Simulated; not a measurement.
## NaHO under changes of volume

One of the cells (10.262 Å³/atom); the others are scaled copies at fixed shape and fractional positions:

```xyz
6
Lattice="1.6843 -5.4513 0.0000 1.6843 5.4513 0.0000 0.0000 0.0000 3.3531" Properties=species:S:1:pos:R:3 pbc="T T T"
Na    1.6843   -1.7519    0.8383
Na    1.6843    1.7519    2.5149
O     1.6843    4.0288    2.5149
O     1.6843   -4.0288    0.8383
H     1.6843   -4.9938    0.8383
H     1.6843    4.9938    2.5149
```

The cell comes from a database or a generator and needn't be the stable form of this composition.

| Quantity | Value |
| --- | --- |
| Program | unnamed code |
| Functional | PBE |
| Potentials or basis | built-in PAW |
| Cutoff | 420 eV (not typed: the program's choice for these potentials) |
| k mesh | 8 × 8 × 8 |
| Occupations | fermi-dirac, width 0.05 eV |
| Spin | no spin polarisation |

```tsv
volume (Å³/atom)	energy over the lowest point (meV/atom)	pressure (GPa)	gap on the mesh (eV)	largest force (eV/Å)
9.647	?	?	?	?
9.852	17.46	6.5	3.32	0.887
10.057	10.21	4.8	3.24	0.552
10.262	5.02	3.3	3.17	0.235
10.468	1.71	1.9	3.10	0.091
10.673	0.06	0.6	3.04	0.349
10.878	0.00	-0.5	2.97	0.618
```

Question: What does the run at 9.647 Å³/atom give?

Answer: Energy over the lowest point 26.98 meV/atom; pressure 8.4 GPa; gap on the mesh 3.40 eV; largest force 1.243 eV/Å.

Worked out: A Birch-Murnaghan fit of order 3 (a polynomial in V^(-2/3)) to the other rows has its minimum at 10.79 Å³/atom with B0 = V·E''(V) = 60 GPa and B' = 4.0 at fixed shape and positions, which overstates the stiffness. It gives 26.98 meV/atom at 9.647 Å³/atom, against the run's 26.98, and -dE/dV = 8.4 GPa, against 8.4. A straight line through the other rows of the gap, of slope -3.49 eV per unit of ln V (its deformation potential), extrapolates to 3.39 eV, against the run's 3.40.

Energies are extrapolated to zero smearing.

Caveats: forces of over 1 eV/Å show positions far from the minimum, so gaps and moduli don't describe the material at rest (some runs).

A mesh can miss the band edges.

Cost: 7 timed runs behind this (PBE single point; inputs of 6 atoms) took 3.4 to 5 s of wall time each (median 3.5 s), on 2 threads of Arm Neoverse V1. Launch command: `dft run input.yaml --threads 2 --pin off --max-ram 5120MiB --backend cpu --events-out ev --progress --plain --runs-dir out`. The hosts were shared, so the times are rough. The program was a development build.
